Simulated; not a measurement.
Input, command and steps of a relaxation.

```yaml
crystal:
  lattice:
    - [3.9576212566, 0.0, 0.0]
    - [0.0, 3.9576212566, 0.0]
    - [0.543813064, 0.0, 6.0423673778]
  atoms:
    - { symbol: Cu, position: [-0.0004462723, 0.0, -0.0002783055] }
    - { symbol: Cu, position: [0.5004462723, 0.5, 0.0002783055] }
    - { symbol: Cu, position: [-0.0180564561, 0.5, 0.2651305665] }
    - { symbol: Cu, position: [0.5180564561, 0.0, 0.7348694335] }
    - { symbol: Sb, position: [0.0182946188, 0.5, 0.6975564822] }
    - { symbol: Sb, position: [0.4817053812, 0.0, 0.3024435178] }
basis:
  ecutwfc: 420
kpoints:
  mp_grid: { grid: [10, 10, 6] }
hamiltonian:
  xc: pbesol
scf:
  occupations: { method: gaussian, width: 0.1 }
output:
  forces: true
  stress: true
  eigenvalues: true
relax:
  adjacent_minimum: "off"
  f_tol: 0.008
  max_steps: 40
```

```bash
dft run input.yaml --threads 1 --pin off --max-ram 2560MiB --backend cpu --events-out ev --progress --plain --runs-dir out
```

Theory: DFT PBEsol, scalar-relativistic, plane waves, PAW.

Of 5 frames 5 are shown, positions in Å and forces in eV/Å; the SCF threshold varies from step to step.

```xyz
6
Lattice="3.9576 0.0000 0.0000 0.0000 3.9576 0.0000 0.5438 0.0000 6.0424" Properties=species:S:1:pos:R:3:forces:R:3 pbc="T T T" step=1 free_energy_over_end_meV_per_atom=1.00
Cu   -0.0019    0.0000   -0.0017    0.0062    0.0000   -0.0139
Cu    1.9807    1.9788    0.0017   -0.0062    0.0000    0.0139
Cu    0.0727    1.9788    1.6020   -0.0502    0.0000    0.0346
Cu    2.4499    0.0000    4.4404    0.0502    0.0000   -0.0346
Sb    0.4517    1.9788    4.2149    0.1101    0.0000   -0.0314
Sb    2.0709    0.0000    1.8275   -0.1101    0.0000    0.0314
6
Lattice="3.9576 0.0000 0.0000 0.0000 3.9576 0.0000 0.5438 0.0000 6.0424" Properties=species:S:1:pos:R:3:forces:R:3 pbc="T T T" step=2 free_energy_over_end_meV_per_atom=0.34
Cu   -0.0012    0.0000   -0.0022   -0.0263    0.0000   -0.0012
Cu    1.9800    1.9788    0.0022    0.0263    0.0000    0.0012
Cu    0.0627    1.9788    1.6046   -0.0618    0.0000    0.0178
Cu    2.4599    0.0000    4.4378    0.0618    0.0000   -0.0178
Sb    0.4726    1.9788    4.2122    0.0194    0.0000    0.0197
Sb    2.0500    0.0000    1.8302   -0.0194    0.0000   -0.0197
6
Lattice="3.9576 0.0000 0.0000 0.0000 3.9576 0.0000 0.5438 0.0000 6.0424" Properties=species:S:1:pos:R:3:forces:R:3 pbc="T T T" step=3 free_energy_over_end_meV_per_atom=0.03
Cu   -0.0037    0.0000   -0.0028   -0.0001    0.0000   -0.0018
Cu    1.9825    1.9788    0.0028    0.0001    0.0000    0.0018
Cu    0.0440    1.9788    1.6104   -0.0192    0.0000    0.0025
Cu    2.4787    0.0000    4.4319    0.0192    0.0000   -0.0025
Sb    0.4884    1.9788    4.2169   -0.0113    0.0000   -0.0161
Sb    2.0342    0.0000    1.8255    0.0113    0.0000    0.0161
6
Lattice="3.9576 0.0000 0.0000 0.0000 3.9576 0.0000 0.5438 0.0000 6.0424" Properties=species:S:1:pos:R:3:forces:R:3 pbc="T T T" step=4 free_energy_over_end_meV_per_atom=0.01
Cu   -0.0029    0.0000   -0.0032    0.0080    0.0000   -0.0009
Cu    1.9818    1.9788    0.0032   -0.0080    0.0000    0.0009
Cu    0.0383    1.9788    1.6103   -0.0024    0.0000   -0.0033
Cu    2.4843    0.0000    4.4321    0.0024    0.0000    0.0033
Sb    0.4884    1.9788    4.2143   -0.0032    0.0000    0.0094
Sb    2.0342    0.0000    1.8280    0.0032    0.0000   -0.0094
6
Lattice="3.9576 0.0000 0.0000 0.0000 3.9576 0.0000 0.5438 0.0000 6.0424" Properties=species:S:1:pos:R:3:forces:R:3 pbc="T T T" step=5 free_energy_over_end_meV_per_atom=0.00
Cu   -0.0001    0.0000   -0.0033    0.0006    0.0000    0.0001
Cu    1.9789    1.9788    0.0033   -0.0006    0.0000   -0.0001
Cu    0.0365    1.9788    1.6102   -0.0002    0.0000   -0.0008
Cu    2.4861    0.0000    4.4321    0.0002    0.0000    0.0008
Sb    0.4872    1.9788    4.2151    0.0002    0.0000    0.0003
Sb    2.0354    0.0000    1.8272   -0.0002    0.0000   -0.0003
```

Time: 5.8 min on 1 thread of Arm Neoverse V2, with other jobs on the host, peak memory 0.95 GiB.